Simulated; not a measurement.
YbNi2B2C

Level of theory: DFT, PBE+U (U_eff = 6 eV on Yb 4f), scalar-relativistic, collinear spin; plane waves to 420 eV with PAW datasets, Γ-centred 10×10×10 mesh, 0.05 eV Gaussian smearing. The datasets are the program's generated set soft_2.

Space group I4/mmm (No. 139). a = 3.586 Å, b = 3.586 Å, c = 10.213 Å, α = 90.00°, β = 90.00°, γ = 90.00°
| atom | site | symmetry | x | y | z |
| --- | --- | --- | --- | --- | --- |
| B | 4e | 4mm | 0.0000 | 0.0000 | 0.3552 |
| C | 2b | 4/mmm | 0.5000 | 0.5000 | 0.0000 |
| Ni | 4d | -4m2 | 0.0000 | 0.5000 | 0.2500 |
| Yb | 2a | 4/mmm | 0.0000 | 0.0000 | 0.0000 |

The chain of runs began from a structure of the Materials Project database, expanded in volume; all values here are this work's own. Such entries can be computed or ordered models and not known phases.

Cell and atoms are those of this level's equilibrium.

The run used a cell of 6 atoms; the mesh refers to it.

```json
{
  "Volume": "10.94 Å³/atom",
  "Magnetic state": "non-magnetic",
  "Site spin moments": "none",
  "Bader charges": "B 0.51; C -2.25; Ni -0.09; Yb 1.41 e",
  "f electrons (orthogonalised atomic orbitals)": "Yb 13.87",
  "Bulk modulus (Birch–Murnaghan)": "160 GPa",
  "Pressure derivative B0′": "4.6"
}
```

(1) What does PBE+U give for the band gap?

Answer:

(1) zero (metallic).

**What was measured.** “Anomalous temperature-dependent transport in YbNi2B2C and its correlation to microstructural features”, 2003, arxiv:cond-mat/0309686 reports, for a bulk crystal of YbNi2B2C at 300 K: lattice constant a 3.487 ± 0.005 Å; lattice constant c 10.643 ± 0.002 Å.

**Against experiment.** Measured lattice constant a of YbNi2B2C: 3.487 Å (300 K; “Anomalous temperature-dependent transport in YbNi2B2C and its correlation to microstructural features”, 2003, arxiv:cond-mat/0309686). This calculation gives 3.586 Å (+2.8 %). Against the measured lattice constant c of YbNi2B2C, 10.643 Å (300 K; “Anomalous temperature-dependent transport in YbNi2B2C and its correlation to microstructural features”, 2003, arxiv:cond-mat/0309686), the calculated 10.213 Å is off by -4.0 %. The calculation is for a static lattice, without zero-point motion or thermal expansion, which are too small to cover a miss of this size.

Scalar-relativistic only: spin–orbit splittings of the heavy atoms' levels are missing. The run wasn't fully tested for a lower electronic state. A U this large suits oxides and halides; in a less ionic compound it may overlocalise the f shell and swell the cell.

Run times: 8 of the runs behind this (inputs of 6 atoms) needed 60 to 83 s of wall time each (median 64 s), on 4 threads of Arm Neoverse V2. Launch command: `dft run input.yaml --threads 4 --pin off --max-ram 7168MiB --backend cpu --events-out ev --progress --plain --runs-dir out`. The hosts were shared with other jobs. The program was a development build.
